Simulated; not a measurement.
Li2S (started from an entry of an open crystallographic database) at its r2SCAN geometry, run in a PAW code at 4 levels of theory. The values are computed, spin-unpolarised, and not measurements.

The LDA input:
```yaml
crystal:
  lattice:
    - [0.0, 2.8452944194, 2.8452944194]
    - [2.8452944194, 0.0, 2.8452944194]
    - [2.8452944194, 2.8452944194, 0.0]
  atoms:
    - { symbol: Li, position: [0.25, 0.25, 0.25] }
    - { symbol: Li, position: [0.75, 0.75, 0.75] }
    - { symbol: S, position: [0.0, 0.0, 0.0] }
kpoints:
  mp_grid: { grid: [8, 8, 8] }
  band_path:
    path:
      - [0.0, 0.0, 0.0]
      - [0.5, 0.0, 0.5]
      - [0.625, 0.25, 0.625]
      - [0.375, 0.375, 0.75]
      - [0.5, 0.5, 0.5]
      - [0.5, 0.25, 0.75]
      - [0.0, 0.5, 0.5]
    npoints: 1
hamiltonian:
  xc: lda
scf:
  occupations: { method: fixed }
  n_extra_bands: 4
output:
  forces: true
  stress: true
  eigenvalues: true
  write_density: true
  write_potential: true
  elf: true
  volumetric_format: npy
```

Main results, then, where recorded, the levels near the gap in eV from the Fermi energy (columns number the bands from 0), one row a point of the path (Γ, X, U, K, L, W, X):
```
Crystal: 3 atoms, lattice volume = 46.069 Å³
Symmetry: 48 space group operations
Space group: Fm-3m (ITA 225)
```
```
Basis set: ecut = 420 eV, 893 PW (Γ)
k-points: 29 of 512
SCF converged after 6 iterations
Free energy (F): -1277.029131 eV
Fermi energy:    2.170478 eV
--- Stress (GPa, compression-positive) ---
       -2.670773       0.000000       0.000000
        0.000000      -2.670773       0.000000
        0.000000       0.000000      -2.670773
  P = ⅓ Tr σ = -2.6708 GPa (-26.708 kbar)
```
```tsv
band_1	band_2	band_3	band_4	band_5	band_6	band_7	band_8
-43.117	-10.999	0.000	0.000	0.000	4.073	6.005	6.005
-43.132	-10.439	-2.198	-1.470	-1.470	3.166	6.954	10.850
-43.137	-10.441	-2.135	-2.005	-1.192	4.393	7.905	9.220
-43.137	-10.441	-2.135	-2.005	-1.192	4.393	7.905	9.220
-43.141	-10.564	-2.945	-0.526	-0.526	5.929	6.366	6.366
-43.141	-10.426	-1.866	-1.866	-1.832	5.313	7.049	8.741
-43.132	-10.439	-2.198	-1.470	-1.470	3.166	6.954	10.850
```

With LDA the valence top lies at Γ and the conduction bottom at X, 3.17 eV higher; the smallest vertical gap, at Γ, is 4.07 eV.

HSE06. Against the first input these blocks differ (the band path and keys that only write files left aside):
```yaml
kpoints:
  mp_grid: { grid: [6, 6, 6] }
hamiltonian:
  xc: hse06
```

```
Basis set: ecut = 420 eV, 893 PW (Γ)
k-points: 16 of 216
Exchange kernel: α = 0.2500, screened, ω = 0.2079 Å⁻¹, Wigner–Seitz truncation, v(0) = 1046.6588 eV·Å³, q-mesh 6×6×6
hybrid outer 1: dexx = +1.680e-3 eV, tail = 3.45e-6 eV
hybrid outer 2: dexx = +1.544e-8 eV, tail = 1.46e-8 eV, Δε = 1.06e-3 eV
hybrid SCF converged: 2 outer / 8 inner (+2 warm-up)
Free energy (F): -1316.370492 eV
Fermi energy:    1.654190 eV
--- Stress (GPa, compression-positive) ---
       -0.398708       0.000000       0.000000
        0.000000      -0.398708       0.000000
        0.000000       0.000000      -0.398708
  P = ⅓ Tr σ = -0.3987 GPa (-3.987 kbar)
```
```tsv
band_1	band_2	band_3	band_4	band_5	band_6	band_7	band_8
-47.087	-12.185	0.000	0.000	0.000	5.342	7.394	7.394
-47.100	-11.543	-2.405	-1.544	-1.544	4.335	8.234	12.568
-47.105	-11.547	-2.244	-2.178	-1.247	5.595	9.258	10.843
-47.105	-11.547	-2.244	-2.178	-1.247	5.595	9.258	10.843
-47.108	-11.689	-3.157	-0.552	-0.552	7.270	7.719	7.719
-47.108	-11.530	-2.011	-2.011	-1.880	6.502	8.535	10.166
-47.100	-11.543	-2.405	-1.544	-1.544	4.335	8.234	12.568
```

With HSE06 the valence top lies at Γ and the conduction bottom at X, 4.34 eV higher; the smallest vertical gap, at Γ, is 5.34 eV. The mean stress, -0.4 GPa, is small, and the program warns that its thresholds are loose for a hybrid's stress.

**Question.** Another run on the same cell gave
```
Basis set: ecut = 420 eV, 893 PW (Γ)
k-points: 16 of 216
hybrid outer 1: dexx = +2.769e-3 eV, tail = 8.19e-6 eV
hybrid outer 2: dexx = +4.262e-8 eV, tail = 2.56e-8 eV, Δε = 1.91e-3 eV
hybrid SCF converged: 2 outer / 8 inner (+2 warm-up)
Free energy (F): -1316.671002 eV
Fermi energy:    1.243259 eV
--- Stress (GPa, compression-positive) ---
       -0.421584       0.000000       0.000000
        0.000000      -0.421584       0.000000
        0.000000       0.000000      -0.421584
  P = ⅓ Tr σ = -0.4216 GPa (-4.216 kbar)
```
```tsv
band_1	band_2	band_3	band_4	band_5	band_6	band_7	band_8
-47.238	-12.280	0.000	0.000	0.000	6.087	8.198	8.198
-47.251	-11.633	-2.456	-1.572	-1.572	5.078	9.044	13.392
-47.256	-11.636	-2.292	-2.225	-1.271	6.358	10.073	11.661
-47.256	-11.636	-2.292	-2.225	-1.271	6.358	10.073	11.661
-47.259	-11.780	-3.224	-0.564	-0.564	8.064	8.518	8.518
-47.259	-11.620	-2.053	-2.053	-1.921	7.271	9.343	10.992
-47.251	-11.633	-2.456	-1.572	-1.572	5.078	9.044	13.392
```
Which level of theory and mesh gave it?

**Answer.** It is DDH-PBE0, judged by the exchange loop and the size of the gap (a near hybrid could fit too), on 6×6×6; the blocks that differ from the first input, but for the band path:
```yaml
crystal:
  host: atoms
kpoints:
  mp_grid: { grid: [6, 6, 6] }
hamiltonian:
  xc:
    exchange: pbe
    correlation: pbe
    exx: { coeff: inverse_dielectric }
```
The DDH-PBE0 gap is indirect, 5.08 eV (Γ to X), below the direct gap of 6.09 eV at Γ. The mean stress, -0.4 GPa, is small, and the program warns that its thresholds are loose for a hybrid's stress.

r2SCAN0. Against the first input these blocks differ (the band path and keys that only write files left aside):
```yaml
kpoints:
  mp_grid: { grid: [6, 6, 6] }
hamiltonian:
  xc: r2scan0
```

```
Basis set: ecut = 500 eV, 1211 PW (Γ)
k-points: 16 of 216
hybrid outer 1: dexx = +5.473e-4 eV, tail = 1.37e-6 eV
hybrid outer 2: dexx = +1.226e-8 eV, tail = 6.91e-9 eV, Δε = 3.37e-4 eV
hybrid SCF converged: 2 outer / 8 inner (+2 warm-up)
Free energy (F): -1320.429964 eV
Fermi energy:    1.123209 eV
--- Stress (GPa, compression-positive) ---
       -0.433525       0.000000       0.000000
        0.000000      -0.433525       0.000000
        0.000000       0.000000      -0.433525
  P = ⅓ Tr σ = -0.4335 GPa (-4.335 kbar)
```
```tsv
band_1	band_2	band_3	band_4	band_5	band_6	band_7	band_8
-48.133	-12.529	0.000	0.000	0.000	6.416	8.563	8.563
-48.146	-11.866	-2.468	-1.568	-1.568	5.307	9.381	13.942
-48.150	-11.870	-2.289	-2.232	-1.265	6.602	10.425	12.098
-48.150	-11.870	-2.289	-2.232	-1.265	6.602	10.425	12.098
-48.153	-12.017	-3.234	-0.559	-0.559	8.437	8.839	8.839
-48.153	-11.853	-2.057	-2.057	-1.909	7.495	9.737	11.377
-48.146	-11.866	-2.468	-1.568	-1.568	5.307	9.381	13.942
```

r2SCAN0 gives an indirect gap of 5.31 eV, from Γ to X; the least direct gap is 6.42 eV at Γ. The mean stress, -0.4 GPa, is small, and the program warns that its thresholds are loose for a hybrid's stress.

The hybrids run on coarser meshes, which limits their stresses and small splittings of levels.

Totals of different functionals can't be compared.

The meshes of the hybrids are coarse, so their gaps aren't converged to the digits shown.

Run times: 8 timed runs behind this (inputs of 3 atoms) took 0.58 to 46 s of wall time each (median 5.7 s), on 2 threads (processor not recorded). For example: LDA single point, 0.58 s; PBE band structure, 0.98 s; PBE relaxation, 2.1 s; r2SCAN relaxation, 4.5 s; HSE06 single point, 43 s; r2SCAN0 single point, 45 s. Launch command: `dft run input.yaml --threads 2 --pin off --max-ram 2211MiB --backend cpu --events-out ev --progress --plain --runs-dir out`. This isn't a like-for-like benchmark. The program was a development build.
